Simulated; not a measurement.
## How far is PAW off for SiF$_{4}$?

```
CELL_PARAMETERS angstrom
-2.70500 2.70500 2.70500
2.70500 -2.70500 2.70500
2.70500 2.70500 -2.70500
ATOMIC_POSITIONS crystal
Si 0.00000 0.00000 0.00000
F 0.34400 0.34400 0.34400
F 0.65600 0.00000 0.00000
F 0.00000 0.00000 0.65600
F 0.00000 0.65600 0.00000
```

Atom numbers follow the list: Si1, F2, F3, F4, F5.

The geometry is COD entry 1010134, unchecked; take it as a test cell. It is an old determination, and later ones may differ.

Methods: DFT, PBE, PAW with the program's default frozen-core files, scalar-relativistic; DFT, PBE, all-electron LAPW, scalar-relativistic.

For PAW: a Γ-centred 7×7×7 k mesh, Fermi–Dirac smearing of 0.02 eV, cutoff 420 eV, no spin polarisation. LAPW targets a basis error of 1 meV/atom. The runs share mesh, smearing and spin set-up. Plane-wave (PAW) pressures include the program's estimate of the Pulay term.

Stress and pressure are positive in compression.

Levels count from the top of the valence band.

PAW results:

| quantity | PAW |
| --- | --- |
| pressure (GPa) | -4.26 |
| force on F2, z (eV/Å) | -0.747 |
| band gap (eV) | 7.354 |
| highest filled level at P (eV) | -0.305 |
| lowest empty level at P (eV) | 9.780 |
| highest filled level at H (eV) | 0.000 |
| lowest empty level at H (eV) | 11.039 |
| highest filled level at N (eV) | -0.146 |
| lowest empty level at N (eV) | 9.480 |

What does all-electron LAPW give for the same quantities?


```csv
quantity,LAPW
pressure (GPa),-4.26
"force on F2, z (eV/Å)",-0.750
band gap (eV),7.366
highest filled level at P (eV),-0.305
lowest empty level at P (eV),9.815
highest filled level at H (eV),0.000
lowest empty level at H (eV),11.084
highest filled level at N (eV),-0.146
lowest empty level at N (eV),9.508
```

Cost: of two timed runs behind this (inputs of 5 atoms), the shorter took 24 s of wall time and the longer 97 s, on 2 threads of Arm Neoverse V1. Launch command: `dft run input.yaml --threads 2 --pin off --max-ram 6144MiB --backend cpu --events-out ev --progress --plain --runs-dir out`. The hosts were shared, so the times are rough. The program was a development build.
